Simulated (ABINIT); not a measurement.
Runs of ABINIT 10.8.3 (patched build) on Nb2O5. The structure is monoclinic, space group C2 (No. 5). Conventional cell: a = 6.182 Å, b = 5.253 Å, c = 5.845 Å, α = 90.00°, β = 118.62°, γ = 90.00°. Around Nb (site symmetry 1) lie 5 O at 1.90 to 2.17 Å. O (site symmetry 1) is surrounded by 2 Nb at 1.94 to 2.07 Å. O (site symmetry 1) is surrounded by 2 Nb at 1.90 to 2.04 Å. O (site symmetry 2) has 4 Nb at 2.17 to 2.41 Å and 2 O at 2.36 Å as nearest neighbours. The cell comes from a database or a generator and needn't be the stable form of this composition.

```csv
task,level,potentials or basis,cell,k mesh,cutoff (eV),fine-grid cutoff,cell freedom (optcell),cutoff smearing ecutsm (Ha),optimiser (ionmov),force stop (Ha/bohr),gap on the mesh (eV),pressure (GPa),largest force (eV/Å)
band structure,r2SCAN,JTH PAW PBE v2.0,as given,4 × 4 × 3,762,1360.57 eV,-,-,-,-,(b),(a),0.94
single point,PBE,JTH PAW PBE v2.0,as given,7 × 7 × 5,626,1224.51 eV,-,-,-,-,1.93,-5.9,0.67
relaxation of cell and atoms,LDA,JTH PAW LDA v2.0,relaxed,4 × 4 × 3,626,1224.51 eV,2,0.5,22,0.0005,1.86,0.0,0.03
single point,PBE,JTH PAW PBE v2.0,"atoms moved at random, drawn with an rms of 0.05 Å",7 × 7 × 5,626,1224.51 eV,-,-,-,-,1.92,-3.0,1.26
```

Alike in all rows: no spin polarisation; smearing fermi-dirac 0.05 eV.

Question: Estimate the missing entries.

Answer: (a) -11.1; (b) 2.20.

Caveats: the atomic spheres overlap; an odd mesh through Γ misses points on the zone boundary, where band edges often lie (some runs); the PAW data sets were made with another functional, which shifts forces and pressure a little (some runs).

A k mesh can miss the band edges, and the runs leave out spin-orbit coupling on Nb.

Wall times with 7 atoms in the input: r2SCAN band structure, 7.2 min; PBE single point (2 runs), 6.6 to 12 min each; LDA cell relaxation, 31 min. They ran on one thread of Arm Neoverse V2. Launch command: `abinit run.abi > log 2>&1`. This isn't a like-for-like benchmark. The hosts were shared with other jobs, which can slow a run.
